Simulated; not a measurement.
# KCdF$_{3}$ (Pm-3m), zone-centre modes

The calculation used DFT PBE, scalar-relativistic, plane waves, PAW. Settings: plane waves to 420 eV, k-mesh 6×6×6 (Γ-centred), Gaussian smearing 0.05 eV. No spin polarisation.

Reference structure (relaxed at this level; it needn't be the usual structure):

```
CELL_PARAMETERS angstrom
4.45912 0.00000 0.00000
0.00000 4.45912 0.00000
0.00000 0.00000 4.45912
ATOMIC_POSITIONS crystal
K 0.00000 0.00000 0.00000
Cd 0.50000 0.50000 0.50000
F 0.00000 0.50000 0.50000
F 0.50000 0.00000 0.50000
F 0.50000 0.50000 0.00000
```

Harmonic modes by finite displacements of 0.02 Å, without the LO–TO term.

(1) At this geometry, is the structure stable against these modes?

(2) List the wavenumbers in cm⁻¹.

Answers

(1) No: 3 modes are unstable, the strongest at 31i cm⁻¹.

(2) 31i, 31i, 31i, 0, 0, 0, 48, 48, 48, 127, 127, 127, 394, 394, 394.

Cost: 1 run of about 0.61 core-minutes, on Arm Neoverse V1 (shared hosts).